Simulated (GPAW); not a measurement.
Runs of GPAW 26.7.0 on SbAs. The structure is trigonal, space group R3m (No. 160). The conventional cell has a = 4.065 Å, b = 4.065 Å, c = 11.150 Å, α = 90.00°, β = 90.00°, γ = 120.00°. As (site symmetry 3m) has 3 Sb at 2.73 Å as nearest neighbours. Sb (site symmetry 3m) has 3 As at 2.73 Å as nearest neighbours. The cell is a database's computed one.

```tsv
task	level	potentials or basis	spin	cell	optimizer	fmax	max steps	band path	band points	gap on the mesh (eV)	pressure (GPa)	relaxed volume (Å³/atom)	largest force (eV/Å)
relaxation of cell and atoms	r2SCAN+D4	GPAW PAW data sets (gpaw-data 1.2.1), pw	off	relaxed	LBFGS	0.02 eV/Å	60	-	-	none	0.0	25.89	0.01
band structure	SCAN	GPAW PAW data sets (gpaw-data 1.2.1), pw	SOC, no magnetisation	as given	-	-	-	GLB1,BZGX,QFP1Z,LP	100	-	-1.3	-	-
band structure	LDA	the program's PAW data sets (release 1.2.1) made for this functional, pw	SOC, no magnetisation	as given	-	-	-	GLB1,BZGX,QFP1Z,LP	60	-	-3.3	-	(a)
relaxation of cell and atoms	LDA	the program's PAW data sets (release 1.2.1) made for this functional, pw	off	relaxed	LBFGS	0.02 eV/Å	40	-	-	none	0.0	(b)	-
```

Alike in all rows: k mesh 6 × 6 × 6; cutoff (eV) 600; smearing fermi-dirac 0.05 eV.

Estimate the missing entries.

(a) 0.06; (b) 24.57.

Caveats: the real-space grid changes only in steps as the cell moves (some runs); the PAW data sets were made with another functional, which shifts forces and pressure a little (some runs); spin-orbit coupling was added after a scalar SCF, so levels and gaps hold it while energy, forces, pressure and moments don't (some runs); this program's spin-orbit splittings come out too wide for heavy elements (some runs); pairwise dispersion overbinds metals, which lowers pressure and volume (some runs).

A k mesh can miss the band edges, and rows without SOC leave out spin-orbit coupling on As, Sb.

A gap of «none» marks a metal or a gap under the smearing width.

Runs at the PBE level aren't shown here.

Wall time of the runs with 2 atoms in the input: LDA band structure, 26 s; LDA cell relaxation, 93 s; SCAN band structure, 1.7 min; r2SCAN+D4 cell relaxation, 5.2 min. They ran on one thread of Intel Xeon 6975P-C (Granite Rapids). Each time covers all that its run computed. The hosts were shared, so the times are rough.
